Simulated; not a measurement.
**How far is PAW off for NaLuS2?**

```yaml
crystal:
  lattice:
    - [1.93773, 1.11875, 6.59711]
    - [-1.93773, 1.11875, 6.59711]
    - [0.00000, -2.23750, 6.59711]
  atoms:
    - { symbol: Na, position: [0.00000, 0.00000, 0.00000] }
    - { symbol: Lu, position: [0.50000, 0.50000, 0.50000] }
    - { symbol: S, position: [0.75872, 0.75872, 0.75872] }
    - { symbol: S, position: [0.24128, 0.24128, 0.24128] }
```

Atom numbers follow the list: Na1, Lu2, S3, S4.

Structure from Materials Project entry mp-9035 (possibly hypothetical), not relaxed further.

No spin–orbit coupling, which matters for the heavy atoms here.

All numbers are computed: DFT, r2SCAN, PAW with the program's default frozen-core files, scalar-relativistic; DFT, r2SCAN, all-electron PAW with datasets made for the crystal, scalar-relativistic; DFT, r2SCAN, all-electron LAPW, scalar-relativistic.

For PAW: a Γ-centred 8×8×8 k mesh, Fermi–Dirac smearing of 0.02 eV, cutoff 500 eV, no spin polarisation; the PAW files were made with PBE, and the program remakes their frozen cores for this functional. The crystal-made all-electron datasets (AE datasets) take a cutoff of 340 eV at this cell. LAPW targets a basis error of 1 meV/atom. The runs share mesh, smearing and spin set-up. Plane-wave (PAW) pressures include the program's estimate of the Pulay term.

Stress and pressure are positive in compression.

No spin–orbit coupling: at heavy atoms the gradients can be off by tens of per cent for that reason.

Levels count from the top of the valence band.

```json
{"quantity": "pressure (GPa)", "PAW": "0.56", "AE datasets": "0.54", "LAPW": "0.54"}
{"quantity": "stress xx (GPa)", "PAW": "0.58", "AE datasets": "0.57", "LAPW": "0.57"}
{"quantity": "stress zz (GPa)", "PAW": "0.51", "AE datasets": "0.49", "LAPW": "0.49"}
{"quantity": "force on S3, z (eV/Å)", "PAW": "-0.076", "AE datasets": "-0.077", "LAPW": "-0.077"}
{"quantity": "band gap (eV)", "PAW": "2.664", "AE datasets": "2.667", "LAPW": "2.667"}
{"quantity": "highest filled level at T (eV)", "PAW": "-0.105", "AE datasets": "-0.105", "LAPW": "-0.105"}
{"quantity": "lowest empty level at T (eV)", "PAW": "4.209", "AE datasets": "4.211", "LAPW": "4.211"}
{"quantity": "highest filled level at Γ (eV)", "PAW": "0.000", "AE datasets": "0.000", "LAPW": "0.000"}
{"quantity": "lowest empty level at Γ (eV)", "PAW": "4.162", "AE datasets": "4.164", "LAPW": "4.164"}
{"quantity": "highest filled level at F (eV)", "PAW": "-0.997", "AE datasets": "-0.997", "LAPW": "-0.998"}
{"quantity": "lowest empty level at F (eV)", "PAW": "2.664", "AE datasets": "2.667", "LAPW": "2.667"}
{"quantity": "field gradient Vzz at Na1 (10²¹ V/m²)", "PAW": "-0.21", "AE datasets": "-0.22", "LAPW": "–"}
{"quantity": "field gradient Vzz at Lu2 (10²¹ V/m²)", "PAW": "?", "AE datasets": "?", "LAPW": "–"}
{"quantity": "field gradient Vzz at S3 (10²¹ V/m²)", "PAW": "-0.09", "AE datasets": "-0.08", "LAPW": "–"}
```

What belongs in the row "field gradient Vzz at Lu2 (10²¹ V/m²)", column "AE datasets"?

2.78.

What belongs in the row "field gradient Vzz at Lu2 (10²¹ V/m²)", column "PAW"?

2.60.

Time and hardware: 3 timed runs behind this (inputs of 4 atoms) needed 73 s to 1.7 min of wall time each, on one thread (processor not recorded). Launch command: `dft run input.yaml --threads 1 --pin off --max-ram 4096MiB --backend cpu --events-out ev --progress --plain --runs-dir out`. The program was a development build.
